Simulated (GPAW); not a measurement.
The system is RbAu.

```
Au Rb
1.0
     4.09800    0.00000    0.00000
     0.00000    4.09800    0.00000
     0.00000    0.00000    4.09800
Au Rb
1 1
Direct
  0.00000 0.00000 0.00000
  0.50000 0.50000 0.50000
```

Base run:

- Program: GPAW 26.7.0
- Functional: PBEsol
- Potentials or basis: PAW data sets generated in the run's folder for this functional
- Cutoff: 600 eV
- Basis: pw
- k mesh: 7 × 7 × 7
- Occupations: fermi-dirac, width 0.05 eV
- Spin: no spin polarisation

Its results: pressure -0.7 GPa.

Task: The run is repeated on the same cell with these changes: hubbard terms from none to Au d U = 8 eV. What comes out?

Result: Pressure -0.1 GPa.

Caveats: U without spin polarisation on a metal has little footing (some runs); the U is typed as a test and isn't derived for this compound (some runs).

Not every run made on this cell is shown here.

Of two timed runs behind this (inputs of 2 atoms), the shorter took 58 s of wall time and the longer 1.7 min, on one thread of Arm Neoverse V1 or Intel Xeon at 2.5 GHz (Skylake/Cascade Lake). The hosts were shared with other jobs, which can slow a run.
